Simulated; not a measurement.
Mg: competing structures

Computed with DFT r2SCAN, scalar-relativistic, plane waves, PAW. All cells share a 500 eV cutoff and Γ-centred k meshes spaced at most 0.3 Å⁻¹ (0.19 for metals, 2π included).

All energies are static (0 K, no zero-point motion). Only the structures computed here compete, so a lower one can exist. For metals, differences of a few meV/atom aren't resolved. No run is spin-polarised.

```csv
#,started from,space group,atoms,V (Å³/atom),ΔE (meV/atom),gap on mesh (eV)
1,database cell,P6_3/mmc (No. 194),2,22.5,0,0.00
2,database cell,R-3m (No. 166),3,22.6,5,0.00
3,database cell,P6_3/mmc (No. 194),4,22.6,9,0.00
4,database cell,Fm-3m (No. 225),1,22.7,19,0.00
5,database cell,Im-3m (No. 229),1,22.5,29,0.00
6,database cell,I4/mmm (No. 139),1,22.6,29,0.00
7,beta-tungsten (A15) type,Pm-3n (No. 223),8,23.1,53,0.00
8,omega type,P6/mmm (No. 191),3,22.8,64,0.00
9,"alpha-gallium type, changed",Fmmm (No. 69),2,23.9,167,0.00
10,database cell,P6/mmm (No. 191),1,25.0,278,0.00
11,beta-tin type,I4_1/amd (No. 141),2,25.0,321,0.00
12,simple cubic type,Pm-3m (No. 221),1,26.9,463,0.00
13,"alpha-boron type, changed",R-3m (No. 166),12,30.9,496,0.00
14,diamond type,Fd-3m (No. 227),2,40.2,886,0.00
```

The first two are tied within the noise. The first: Space group P6_3/mmc (No. 194), hexagonal, a = 3.190 Å, c = 5.117 Å. Around Mg lie 12 Mg at 3.15–3.19 Å.

```xyz
2
Lattice="3.1896 0.0000 0.0000 -1.5948 2.7622 0.0000 0.0000 0.0000 5.1170" Properties=species:S:1:pos:R:3 pbc="T T T"
Mg    1.5948    0.9207    3.8377
Mg    0.0000    1.8415    1.2792
```

The second: Space group R-3m (No. 166), trigonal, a = 3.188 Å, c = 23.126 Å. Mg on Wyckoff site a (1 atom of the primitive cell) is coordinated by 12 Mg at 3.16–3.19 Å; Mg on Wyckoff site c (2 atoms of the primitive cell) is coordinated by 12 Mg at 3.15–3.19 Å.

Run times: 28 of the runs behind this (r2SCAN cell relaxation) needed 7.7 s to 15 min of wall time each (median 39 s), on 1 to 8 threads of various AMD EPYC, Arm Neoverse and Intel Xeon processors (where recorded). Some hosts were shared, and the program was a development build.
